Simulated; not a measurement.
# SrCo2As2 (I4/mmm): a series of runs

One crystal, SrCo2As2, is run at these levels: PBE+D3(BJ), PBE+D4, PBEsol+D3(BJ); tasks: relaxation of cell and atoms.

Everything below comes from runs of the program. Logs are shortened: lines on timing, memory, paths and dates and some standing lists are left out, and cuts for length are marked.

### Step 1. The structure

Symmetry: I4/mmm, No. 139, tetragonal system. The conventional cell has a = 3.982 Å, b = 3.982 Å, c = 11.449 Å, α = 90.00°, β = 90.00°, γ = 90.00°. Sr (site symmetry 4/mmm) has 8 As at 3.29 Å and 8 Co at 3.49 Å as nearest neighbours. As (site symmetry 4mm) has 4 Co at 2.30 Å as nearest neighbours. Co (site symmetry -4m2) has 4 As at 2.30 Å as nearest neighbours.

The cell is a database's computed one.

### Step 2. Relaxation of cell and atoms, PBE+D3(BJ), collinear spin, ferromagnetic start

Input file input.yaml:

```yaml
crystal:
  lattice:
    - [-1.9907572976, 1.9907572976, 5.7243631815]
    - [1.9907572976, -1.9907572976, 5.7243631815]
    - [1.9907572976, 1.9907572976, -5.7243631815]
  atoms:
    - { symbol: Sr, position: [0.0, 0.0, 0.0] }
    - { symbol: As, position: [0.64864529, 0.64864529, 0.0] }
    - { symbol: As, position: [0.35135471, 0.35135471, 0.0] }
    - { symbol: Co, position: [0.25, 0.75, 0.5], spin: 2.0 }
    - { symbol: Co, position: [0.75, 0.25, 0.5], spin: 2.0 }
hamiltonian:
  xc: pbe
  pseudopotentials: { kind: paw }
  dispersion: d3bj
magnetization:
  spin_polarized: true
kpoints:
  mp_grid: { grid: [9, 9, 9] }
scf:
  occupations: { method: fermi_dirac, width: 0.05 }
output:
  forces: true
  stress: true
relax:
  f_tol: 0.01
  max_steps: 40
  cell: { stress_tol: 0.05 }
```

Potentials or basis: built-in PAW.

Started as:

```console
$ dft run input.yaml --threads 2 --pin off --max-ram 5632MiB --backend cpu --events-out ev --progress --plain --runs-dir out
```

Standard output:

```text
Warning: RAYON_NUM_THREADS=2 ignored (pool sized by the plan → 2); use --threads N
basis.fft_grid_basis auto: the FFT boxes are laid along the combinations [[1, 0, 1], [0, 1, 1], [0, 0, 1]] of the cell's own vectors, 3.982, 3.982 and 6.379 Å long. The dense box has 27×27×45 points. Along the cell's own vectors, as sized, it would have 45×45×45, 2.78 times as many. Of the 16 symmetry operations that the crystal satisfies within crystal.symmetry.tolerance (time reversal apart; of a slab, those that keep its plane) the dense box along the cell's own vectors carries 16, and the one as laid loses 12 of those. basis.fft_grid_basis: typed keeps the cell's own vectors: state it where this run's energies or levels are differenced outside the engine with another run's, or held beside a run that keeps those vectors.
Engine: dft, x86_64-unknown-linux-gnu
Pseudopotentials: kind: paw
Pseudopotential: Sr, paw, valence charge 10, recommended cutoff 420 eV (normal), Sr.paw
Pseudopotential: As, paw, valence charge 15, recommended cutoff 420 eV (normal), As.paw
Pseudopotential: Co, paw, valence charge 17, recommended cutoff 420 eV (normal), Co.paw
Functional definition: PBE
  parameter kappa = 0.804
  parameter beta = 0.06672455060314922
  exchange = pbe_x(kappa = kappa, mu = beta*pi^2/3)
  correlation = pbe_c(beta = beta)
Crystal: 5 atoms, lattice volume = 90.745 Å³
Basis set: ecut = 420 eV, 1807 PW (Γ), FFT grids on a1+a3, a2+a3, a3, exchange–correlation on 54×54×90 points (8 copies of the dense FFT grid, shifted against one another)
Bands: 47, of which v1, the nominal top of the filled ones, is band 37 counted from 1 (36 counted from 0)
Symmetry: 16 space group operations
Space group: I4/mmm (ITA 139), of the structure as read, at distance tolerance 4.5e-5 Å
Magnetic group: BNS 139.531 (UNI 1191), of the structure as read, at distance tolerance 4.5e-5 Å
k-points: 75 of 729
Non-local potential: Sr, projectors of the file, l = 0: 3, l = 1: 2, l = 2: 2
Non-local potential: As, projectors of the file, l = 0: 2, l = 1: 2, l = 2: 3, l = 3: 1
Non-local potential: Co, projectors of the file, l = 0: 3, l = 1: 2, l = 2: 3, l = 3: 1
PAW form: soft (Blöchl's): semilocal exchange-correlation on the pseudo side does not see the compensation charge
PAW one-centre angular grid: Sr, 110 points (default); XC on 64 Gauss nodes
PAW one-centre angular grid: As, 590 points (default); XC on 64 Gauss nodes
PAW one-centre angular grid: Co, 590 points (default); XC on 64 Gauss nodes
Initial density: superposition of atomic densities (chi_scale 0.1, normalization cell, long waves kept (reshape's long-wave potential 0.01 eV rms))
Starting moments: Σ|m| = 4 μB on 2 of 5 sites
Initial wavefunctions: pseudopotential atomic-orbital guess
[... 130 lines left out ...]
SCF iter   6: F=—  HF=-23513.885533 eV  |F-HF|=—  |Δ(HF+E_count)|=   8.53e-8  Δρ=1.97e-6 (↑1.75e-6 ↓1.97e-6)  dr2=2.22e-8  dr2_m=1.07e-11  M=0.967 μB ∫|m|=1.082 μB  β_m=0.90  ethr=6.86e-11  ⟨swp⟩=2.0  Hψ=9029  notcnv=0
SCF iter   7: F=—  HF=-23513.885533 eV  |F-HF|=—  |Δ(HF+E_count)|=   4.46e-9  Δρ=1.51e-6 (↑1.51e-6 ↓1.17e-6)  dr2=6.27e-9  dr2_m=2.83e-11  M=0.967 μB ∫|m|=1.082 μB  β_m=0.92  ethr=3.00e-11  ⟨swp⟩=2.0  Hψ=8452  notcnv=0
SCF iter   8: F=—  HF=-23513.885534 eV  |F-HF|=—  |Δ(HF+E_count)|=   3.96e-9  Δρ=9.22e-8 (↑6.22e-8 ↓9.22e-8)  dr2=1.38e-11  dr2_m=3.33e-13  M=0.967 μB ∫|m|=1.082 μB  β_m=0.91  ethr=8.48e-12  ⟨swp⟩=2.6  Hψ=12768  notcnv=0
SCF iter   9: F=—  HF=-23513.885534 eV  |F-HF|=—  |Δ(HF+E_count)|=  2.91e-11  Δρ=5.08e-8 (↑5.08e-8 ↓2.23e-8)  dr2=4.05e-12  dr2_m=3.67e-13  M=0.967 μB ∫|m|=1.082 μB  β_m=0.96  ethr=1.00e-12  ⟨swp⟩=1.0  Hψ=7051  notcnv=0
SCF iter  10: F=-23513.885534 eV  HF=-23513.885534 eV  |F-HF|=0.00e0  |Δ(HF+E_count)|=  7.28e-12  Δρ=4.39e-9 (↑4.39e-9 ↓4.30e-9)  dr2=5.17e-14  dr2_m=1.39e-16  M=0.967 μB ∫|m|=1.082 μB  ethr=1.00e-12  ⟨swp⟩=3.0  Hψ=21343  notcnv=0
SCF 8 converged in 10 iterations: F = -23513.885534 eV  dr2 = 5.17e-14
relax step   8: F+E_penalty+E_count = -23513.88553350 eV  Δ(F+E_penalty+E_count) = +9.470e-4 eV  max|allowed force component| = 8.196e-5 eV/Å  Δτ_max = 0.0000 Å  P = -0.008 GPa  Ω = 87.287 Å³  stress off target by 8.36e-3 GPa  SCF on the basis re-selected at this cell (its energy is not comparable with the rows above)  (10 SCF iters)
basis re-selected at this cell: Δ(F+E_penalty+E_count) = +9.470e-4 eV, ΔP = -0.008 GPa vs the last step (what re-selecting the basis moved, of the pressure what is left beyond the Pulay correction that the steps carried, after the strain that the cell walked since its last selection, with what the two solves' SCF thresholds leave and, on support functions, any second-order correction that the steps lacked; it is no measure of the basis error at this ecutwfc). This SCF's stress stands 8.36e-3 GPa from its target on what of the cell is left free (relax.cell.stress_tol is 5.00e-2 GPa) and its largest allowed force component is 8.20e-5 eV/Å (relax.f_tol is 1.00e-2 eV/Å): within both
SCF converged after 10 iterations
Magnetization: 0.9669 μB (37.4834 up, 36.5166 down)
Absolute magnetization: 1.0828 μB (∫|ρ↑−ρ↓|, with the PAW one-centre terms)
Spin contamination: 0.0302 ħ² per cell (⟨S²⟩ above its minimum at these occupations)
Per-site moments (μB) at R_I (Å): [(0.00986240208944883, 1.324627979789291), (0.00012250513494796453, 0.9532764737851281), (0.0001225051349480658, 0.9532764737851279), (0.4776552164902594, 0.9532764737851279), (0.4776552164902589, 0.9532764737851279)]
Free energy (F): -23513.885534 eV
Harris-Foulkes:  -23513.885534 eV  (|F-HF|=0.00e0)
Internal energy: -23513.858518 eV  (E = F + TS)
E sigma→0 (E₀):  -23513.872026 eV
Entropy (-TS):   -0.027015 eV (-5.403 meV/atom)
Fermi energy:    13.597413 eV
--- Per-component energies (eV) ---
  E_band       = -1071.934593
  E_kinetic    = 1368.455930
  E_local      = -12603.789296  (includes V_loc(G=0)·N_el)
  E_nonlocal   = -219.951314
  E_hartree    = 5843.723535
  E_xc         = -652.647314
  E_vxc        = -735.081511  (∫ρ·V_xc dr)
  E_paw        = -9403.958501  (= ΣΔE_a)
  E_vpaw       = -569.015645  (= ΣTr[D̂ρ^β])
  E_aug_tail   = 0.000177  (compensation charges beyond the density's cutoff)
  E_ewald      = -7843.591445
  E_disp       = -2.100292  (pairwise vdW)
  E_smearing   = -0.027015  (= −TS)
  E_closure    = -0.000000  (closes the sum)
  Σ components = -23513.885534   (vs F -23513.885534, Δ=0.00e0)
--- Forces (eV/Å), atoms counted from 1 ---
  atom   1  Sr     0.00000000     0.00000000     0.00000000
  atom   2  As     0.00000000     0.00000000    -0.00008196
  atom   3  As     0.00000000     0.00000000     0.00008196
  atom   4  Co     0.00000000    -0.00000000     0.00000000
  atom   5  Co     0.00000000     0.00000000     0.00000000
  max |Σ_I F_I| component: 2.60e-18 eV/Å
--- Stress (GPa, compression-positive) ---
       -0.008359       0.000000       0.000000
        0.000000      -0.008359      -0.000000
        0.000000       0.000000      -0.006375
  P = ⅓ Tr σ = -0.0077 GPa (-0.077 kbar)
--- Relaxed structure (7 steps of the walk, 7 accepted, 1 SCFs on fresh bases) ---
  F+E_penalty+E_count = -23513.88553350 eV   max|allowed force component| = 8.196e-5 eV/Å   (the final SCF, on the basis selected at the relaxed cell)
  cell:  # Å, volume = 87.2874 Å³
    - [-1.9647571441202867, 1.9647571441202867, 5.652931628925207]
    - [1.9647571441202867, -1.9647571441202867, 5.652931628925207]
    - [1.9647571441202867, 1.9647571441202867, -5.652931628925207]
  atoms:
    - { symbol: Sr, position: [3.7880272027093985e-21, 3.7880272027094985e-21, 1.118597681838151e-34] }
    - { symbol: As, position: [0.6423844387305633, 0.6423844387305633, -1.0351834366481224e-34] }
    - { symbol: As, position: [0.3576155612694367, 0.3576155612694367, -1.3031891815439273e-34] }
    - { symbol: Co, position: [0.25, 0.75, 0.5] }
    - { symbol: Co, position: [0.75, 0.25, 0.5] }
```

Wall time 75 s (2 threads of Intel Xeon 6975P-C (Granite Rapids), shared host); peak memory 0.78 GiB.

What came out:

* Free energy: -23513.8855 eV
* Relaxed volume: 17.46 Å³/atom
* Relaxed cell: a = 6.299 Å, b = 6.299 Å, c = 6.299 Å, α = 143.65°, β = 143.65°, γ = 52.35°
* Space group after relaxing (to 0.05 Å): I4/mmm (No. 139)
* Energy gained by relaxing: 11.5 meV/atom
* Ionic steps: 8
* Pressure after relaxing: 0.0 GPa
* Net moment: 0.97 μB per cell
* Absolute moment: 1.08 μB per cell
* Site moments: Sr +0.01; As +0.00; Co +0.48 μB

The path:
```
step  energy change (eV)  largest force (eV/Å)  volume (Å³)
   1              0.0000                0.5461        90.75
   2             -0.0510                0.0936        85.69
   3             -0.0576                0.0417        87.18
   4             -0.0579                0.0169        87.20
   5             -0.0581                0.0142        87.29
   6             -0.0582                0.0230        87.24
   7             -0.0582                0.0001        87.29
   8             -0.0573                0.0001        87.29
```

Final structure:
```
Sr As Co
1.0
    -1.96476    1.96476    5.65293
     1.96476   -1.96476    5.65293
     1.96476    1.96476   -5.65293
Sr As Co
1 2 2
Direct
  0.00000 0.00000 0.00000
  0.64238 0.64238 0.00000
  0.35762 0.35762 0.00000
  0.25000 0.75000 0.50000
  0.75000 0.25000 0.50000
```

Caveat: the plane-wave basis is chosen anew once the cell has moved, so the energies of steps on either side of that aren't comparable.

### Step 3. Relaxation of cell and atoms, PBE+D4, collinear spin, ferromagnetic start

input.yaml, as its differences from that of step 2:

```diff
@@ -14,3 +14,3 @@
   pseudopotentials: { kind: paw }
-  dispersion: d3bj
+  dispersion: d4
 magnetization:
@@ -24,2 +24,6 @@
   stress: true
+  write_density: true
+  write_potential: true
+  elf: true
+  volumetric_format: npy
 relax:
```

Potentials or basis: built-in PAW.

Started as:

```console
$ dft run input.yaml --threads 2 --pin off --max-ram 5632MiB --backend cpu --events-out ev --progress --plain --runs-dir out
```

Standard output:

```text
Warning: RAYON_NUM_THREADS=2 ignored (pool sized by the plan → 2); use --threads N
[... 10 set-up lines as earlier in the session ...]
Crystal: 5 atoms, lattice volume = 90.745 Å³
Basis set: ecut = 420 eV, 1807 PW (Γ), exchange–correlation on 90×90×90 points (8 copies of the dense FFT grid, shifted against one another)
Bands: 47, of which v1, the nominal top of the filled ones, is band 37 counted from 1 (36 counted from 0)
[... 2 set-up lines as earlier in the session ...]
Magnetic group: BNS 139.531 (UNI 1191), of the structure as read, at distance tolerance 4.5e-5 Å
k-points: 75 of 729
[... 8 set-up lines as earlier in the session ...]
Starting moments: Σ|m| = 4 μB on 2 of 5 sites
[... 1 set-up line as earlier in the session ...]
Functional: x = pbe(κ = 0.804, μ = 0.2195149727645171), c = pbe(β = 0.06672455060314922)
SCF iter   1: F=—  HF=-23513.674828 eV  |F-HF|=—  |Δ(HF+E_count)|=         —  Δρ=6.49e-2 (↑6.49e-2 ↓5.92e-2)  dr2=1.23e1  dr2_m=3.86e-2  M=3.527 μB ∫|m|=3.832 μB  β_m=0.30  ethr=3.10e-3  ⟨swp⟩=7.5  Hψ=30319  notcnv=0  defer=10
Mixer restart at iter 1: flushing history
preconditioner: auto → Kerker (q_TF=auto, 2.637 Å⁻¹)  [metal: Δε(μ)=0.005 eV  Ē_g=9.611 eV  σ=0.050 eV  W_gap=0.03  n_scr=32 (ndim 8)  ℏωp=23.4 eV  f_vac=0.000  D(μ)=5.86/eV (n_scr^D=62)]
spin=Collinear: Kerker preconditioning applied to the charge; magnetization (m = ρ↑ − ρ↓) channel mixes plain (no charge-response kernel on spin).
SCF iter   2: F=—  HF=-23510.404781 eV  |F-HF|=—  |Δ(HF+E_count)|=    3.27e0  Δρ=1.63e-2 (↑1.63e-2 ↓1.55e-2)  dr2=1.04e0  dr2_m=8.26e-2  M=3.291 μB ∫|m|=3.580 μB  β_m=0.31  ethr=3.10e-3  ⟨swp⟩=2.9  Hψ=15619  notcnv=0  defer=284
SCF iter   3: F=—  HF=-23511.037036 eV  |F-HF|=—  |Δ(HF+E_count)|=   6.32e-1  Δρ=2.40e-2 (↑1.29e-2 ↓2.40e-2)  dr2=4.76e-1  dr2_m=2.00e-1  M=3.016 μB ∫|m|=3.320 μB  β_m=0.66  ethr=1.41e-3  ⟨swp⟩=2.1  Hψ=9222  notcnv=0  defer=303
[... 126 lines left out ...]
basis re-selected at this cell: Δ(F+E_penalty+E_count) = +6.965e-4 eV, ΔP = -0.006 GPa vs the last step (what re-selecting the basis moved, of the pressure what is left beyond the Pulay correction that the steps carried, after the strain that the cell walked since its last selection, with what the two solves' SCF thresholds leave and, on support functions, any second-order correction that the steps lacked; it is no measure of the basis error at this ecutwfc). This SCF's stress stands 6.88e-3 GPa from its target on what of the cell is left free (relax.cell.stress_tol is 5.00e-2 GPa) and its largest allowed force component is 1.90e-4 eV/Å (relax.f_tol is 1.00e-2 eV/Å): within both
SCF converged after 10 iterations
Magnetization: 0.9286 μB (37.4643 up, 36.5357 down)
Absolute magnetization: 1.0439 μB (∫|ρ↑−ρ↓|, with the PAW one-centre terms)
Spin contamination: 0.0305 ħ² per cell (⟨S²⟩ above its minimum at these occupations)
Per-site moments (μB) at R_I (Å): [(0.009753776403762111, 1.329296563346574), (-0.0005201292598892764, 0.9543908890650967), (-0.0005201292598890417, 0.9543908890650967), (0.460285126506626, 0.9543908890650967), (0.46028512650662623, 0.9543908890650967)]
Free energy (F): -23513.630004 eV
Harris-Foulkes:  -23513.630004 eV  (|F-HF|=0.00e0)
Internal energy: -23513.602118 eV  (E = F + TS)
E sigma→0 (E₀):  -23513.616061 eV
Entropy (-TS):   -0.027886 eV (-5.577 meV/atom)
Fermi energy:    13.437535 eV
--- Per-component energies (eV) ---
  E_band       = -1083.548943
  E_kinetic    = 1367.672391
  E_local      = -12728.352833  (includes V_loc(G=0)·N_el)
  E_nonlocal   = -220.093932
  E_hartree    = 5900.341601
  E_xc         = -652.336805
  E_vxc        = -734.659776  (∫ρ·V_xc dr)
  E_paw        = -9403.829797  (= ΣΔE_a)
  E_vpaw       = -568.798006  (= ΣTr[D̂ρ^β])
  E_aug_tail   = 0.000176  (compensation charges beyond the density's cutoff)
  E_ewald      = -7775.176747
  E_disp       = -1.826173  (pairwise vdW)
  E_smearing   = -0.027886  (= −TS)
  E_closure    = 0.000000  (closes the sum)
  Σ components = -23513.630004   (vs F -23513.630004, Δ=0.00e0)
--- Forces (eV/Å), atoms counted from 1 ---
  atom   1  Sr    -0.00000000     0.00000000     0.00000000
  atom   2  As    -0.00000000    -0.00000000    -0.00018992
  atom   3  As    -0.00000000    -0.00000000     0.00018992
  atom   4  Co     0.00000000     0.00000000    -0.00000000
  atom   5  Co     0.00000000     0.00000000     0.00000000
  max |Σ_I F_I| component: 5.42e-19 eV/Å
--- Stress (GPa, compression-positive) ---
       -0.006879       0.000000      -0.000000
        0.000000      -0.006879      -0.000000
       -0.000000      -0.000000      -0.001022
  P = ⅓ Tr σ = -0.0049 GPa (-0.049 kbar)
--- Band table (eV; the first three rows and the last of 150) ---
  k-point 0 ↑: bands = ["-81.6166", "-81.6076", "-45.0453", "-45.0453", "-44.9945", "-44.9945", "-44.7525", "-44.7416", "-22.2421", "-22.2421", "-22.2417", "-22.2417", "-22.2376", "-22.2313", "-22.2233", "-22.2212", "-22.2095", "-22.2073", "-21.9152", "-4.0109", "-3.9264", "-3.9264", "0.4662", "2.6061", "7.5518", "9.6279", "9.7011", "9.7011", "10.3108", "10.3689", "10.3689", "11.9469", "12.0201", "12.4661", "12.6425", "12.6425", "12.7796", "14.1056", "15.3553", "15.3553", "16.2841", "16.8504", "17.6395", "17.8756", "18.4826", "18.5403", "19.2401"]
  k-point 1 ↑: bands = ["-81.6161", "-81.6081", "-45.0461", "-45.0388", "-45.0012", "-44.9940", "-44.7518", "-44.7422", "-22.2434", "-22.2422", "-22.2420", "-22.2416", "-22.2374", "-22.2312", "-22.2228", "-22.2211", "-22.2095", "-22.2075", "-21.9104", "-3.9944", "-3.9777", "-3.9562", "0.6664", "2.5783", "7.7639", "9.3508", "9.7193", "9.7324", "9.8739", "10.4130", "10.4332", "11.9259", "12.0341", "12.3279", "12.3506", "12.4752", "13.0403", "13.7685", "14.4680", "16.0411", "16.4530", "17.0210", "17.9803", "18.4686", "18.6164", "18.9692", "19.1317"]
  k-point 2 ↑: bands = ["-81.6147", "-81.6094", "-45.0479", "-45.0224", "-45.0181", "-44.9926", "-44.7501", "-44.7438", "-22.2455", "-22.2428", "-22.2425", "-22.2414", "-22.2372", "-22.2308", "-22.2218", "-22.2206", "-22.2102", "-22.2080", "-21.8986", "-4.0789", "-4.0310", "-3.9559", "1.1599", "2.5380", "8.0130", "8.9037", "8.9726", "9.8196", "9.9659", "10.4400", "10.6445", "11.7275", "11.9238", "12.1209", "12.1211", "12.1729", "13.1609", "13.3358", "13.8165", "15.7255", "17.1567", "17.2702", "17.6009", "18.1637", "18.8291", "19.0022", "20.5093"]
  k-point 74 ↓: bands = ["-81.0654", "-81.0568", "-44.4445", "-44.4444", "-44.3958", "-44.3957", "-44.3402", "-44.3297", "-22.2445", "-22.2439", "-22.2408", "-22.2406", "-22.2395", "-22.2320", "-22.2216", "-22.2192", "-22.2087", "-22.2071", "-21.9069", "-4.0412", "-3.9607", "-3.9120", "1.1292", "1.8433", "8.3951", "9.4689", "9.8344", "10.0081", "10.1553", "10.3905", "11.0742", "12.0777", "12.6119", "12.6781", "12.9657", "13.3772", "13.6128", "13.8106", "15.0900", "15.4783", "15.8002", "16.8037", "17.8381", "17.9728", "18.2133", "18.9464", "19.3250"]
--- Relaxed structure (7 steps of the walk, 7 accepted, 1 SCFs on fresh bases) ---
  F+E_penalty+E_count = -23513.63000405 eV   max|allowed force component| = 1.899e-4 eV/Å   (the final SCF, on the basis selected at the relaxed cell)
  cell:  # Å, volume = 88.1927 Å³
    - [-1.9631808838943337, 1.9631808838943337, 5.72073885114128]
    - [1.9631808838943337, -1.9631808838943337, 5.72073885114128]
    - [1.9631808838943337, 1.9631808838943337, -5.72073885114128]
  atoms:
    - { symbol: Sr, position: [-7.576054405418783e-21, -7.576054405418681e-21, 1.0604948461683478e-34] }
    - { symbol: As, position: [0.6429909578463244, 0.6429909578463244, -1.2360292341506177e-34] }
    - { symbol: As, position: [0.35700904215367546, 0.35700904215367546, -1.471461537625924e-34] }
    - { symbol: Co, position: [0.24999999999999997, 0.7499999999999999, 0.4999999999999999] }
    - { symbol: Co, position: [0.7499999999999999, 0.24999999999999997, 0.4999999999999999] }
```

Run time: 88 s. Hardware: 2 threads of Intel Xeon 6975P-C (Granite Rapids), shared host; peak memory 0.86 GiB.

What came out:

```yaml
Free_energy: -23513.6300 eV
Relaxed_volume: 17.64 Å³/atom
Relaxed_cell: a = 6.359 Å, b = 6.359 Å, c = 6.359 Å, α = 144.03°, β = 144.03°, γ = 51.78°
Space_group_after_relaxing_to_0.05_Å: I4/mmm (No. 139)
Energy_gained_by_relaxing: 9.0 meV/atom
Ionic_steps: 8
Pressure_after_relaxing: 0.0 GPa
Band_gap_on_the_k_mesh: none (metal or under the smearing width)
Net_moment: 0.93 μB per cell
Absolute_moment: 1.04 μB per cell
Site_moments: Sr +0.01; As -0.00; Co +0.46 μB
```

Step by step:
```tsv
step	energy change (eV)	largest force (eV/Å)	volume (Å³)
1	0.0000	0.5517	90.75
2	-0.0393	0.0391	86.70
3	-0.0444	0.0493	87.95
4	-0.0451	0.0197	88.12
5	-0.0457	0.0150	88.25
6	-0.0458	0.0134	88.17
7	-0.0458	0.0001	88.19
8	-0.0451	0.0002	88.19
```

Final structure:
```cif
data_structure
_symmetry_space_group_name_H-M 'P 1'
_symmetry_Int_Tables_number 1
_cell_length_a 6.3589
_cell_length_b 6.3589
_cell_length_c 6.3589
_cell_angle_alpha 144.034
_cell_angle_beta 144.034
_cell_angle_gamma 51.776
_cell_volume 88.19
loop_
_atom_site_label
_atom_site_type_symbol
_atom_site_fract_x
_atom_site_fract_y
_atom_site_fract_z
_atom_site_occupancy
Sr1 Sr 0.00000 0.00000 0.00000 1
As1 As 0.64299 0.64299 0.00000 1
As2 As 0.35701 0.35701 0.00000 1
Co1 Co 0.25000 0.75000 0.50000 1
Co2 Co 0.75000 0.25000 0.50000 1
```

Levels at points of the mesh, in eV from the Fermi level:
Spin up:
```
           k point  band 35  band 36  band 37  band 38  band 39  band 40
(0.00, 0.00, 0.00)    -0.80    -0.80    -0.66     0.67     1.92     1.92
```
Spin down:
```csv
k point,band 34,band 35,band 36,band 37,band 38,band 39
"(0.00, 0.00, 0.00)",-0.70,-0.52,-0.52,0.27,0.72,2.10
```

Caveat: the plane-wave basis is chosen anew once the cell has moved, so the energies of steps on either side of that aren't comparable; pairwise dispersion overbinds metals, which lowers pressure and volume.

(Part 1 of 2 ends here.)
